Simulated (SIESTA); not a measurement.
MnPt: equation of state with PBE

The system is MnPt.

```
CELL_PARAMETERS angstrom
2.83000 0.00000 0.00000
0.00000 2.83000 0.00000
0.00000 0.00000 3.66000
ATOMIC_POSITIONS crystal
Pt 0.50000 0.50000 0.50000
Mn 0.00000 0.00000 0.00000
```

| Quantity | Value |
| --- | --- |
| Program | SIESTA 5.4.2 |
| Task | equation of state |
| Functional | PBE |
| Potentials or basis | PseudoDojo 0.4 standard (PBE files) |
| Basis | DZP (energy shift 0.002 Ry) |
| Grid cutoff | 800 Ry |
| Energy shift | 0.002 Ry |
| k mesh | 9 × 9 × 7 |
| Occupations | fermi-dirac, width 0.05 eV |
| Spin | collinear spin, ferromagnetic start |
| Starting moments | [0.0, 4.0] μB |

```
Equilibrium volume                        : 15.18 Å³/atom
Bulk modulus at fixed shape and positions : 163 GPa
Pressure derivative of the bulk modulus   : 3.7
```

Energy against volume, from the lowest point:
```tsv
volume (Å³/atom)	energy (meV/atom)
13.777	77.16
14.070	46.79
14.363	24.58
14.656	9.74
14.949	1.80
15.243	0.00
15.536	3.85
```

All runs of the series together: 13 min on 1 thread of Arm Neoverse V1 (shared host).

Caveat: semicore shells carry a single zeta, which can move pressures by several GPa and volumes by a few percent; the cell was scaled at fixed shape and fractional positions, which overstates the stiffness of a crystal with free parameters, most of all of layers and chains; the basis of atomic orbitals isn't converged, which shifts pressures, moduli and gaps. Spin-orbit coupling is left out, which matters for the levels of Pt.
